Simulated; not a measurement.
How far is PAW off for EuN?

```
Eu N
1.0
    -0.03802    2.53470    2.53470
     2.53470   -0.03802    2.53470
     2.49668    2.49668    0.00000
Eu N
1 1
Direct
  0.00000 0.00000 0.00000
  0.50000 0.50000 0.50000
```

Atoms are numbered in the order listed.

Structure from Materials Project entry mp-20340 (possibly hypothetical), not relaxed further. The listed cell was then made from it by scaling, straining or moving an atom.

Where the f shell is localised, expect the real compound to differ from this run without U.

Other magnetic orders may lie lower; this is the state that the run reached.

No spin–orbit coupling, which matters for the heavy atoms here.

Methods: DFT, PBE, PAW with the program's default frozen-core files, scalar-relativistic; DFT, PBE, all-electron LAPW, scalar-relativistic.

For PAW: a Γ-centred 11×11×11 k mesh, Fermi–Dirac smearing of 0.08 eV, cutoff 420 eV, spin-polarised from start moments Eu1 7, N2 -1 μB. LAPW targets a basis error of 0.5 meV/atom. The runs share mesh, smearing and spin set-up. Plane-wave (PAW) pressures include the program's estimate of the Pulay term.

Stress and pressure are positive in compression.

The change that made this cell: xy engineering shear strain of -3 %.

PAW results:

```tsv
quantity	PAW
pressure (GPa)	-1.82
stress xx (GPa)	-1.79
stress zz (GPa)	-1.87
stress xy (GPa)	2.40
moment of the cell (μB)	6.000
```

**Question.** What does full-potential LAPW give for the same quantities?

**Answer.** 
| quantity | LAPW |
| --- | --- |
| pressure (GPa) | -1.64 |
| stress xx (GPa) | -1.62 |
| stress zz (GPa) | -1.69 |
| stress xy (GPa) | 2.39 |
| moment of the cell (μB) | 6.000 |

Time and hardware: of two timed runs behind this (inputs of 2 atoms), the shorter took 16 s of wall time and the longer 93 s, on one thread (processor not recorded). Launch command: `dft run input.yaml --threads 1 --pin off --max-ram 3072MiB --backend cpu --events-out ev --progress --plain --runs-dir out`. The program was a development build.
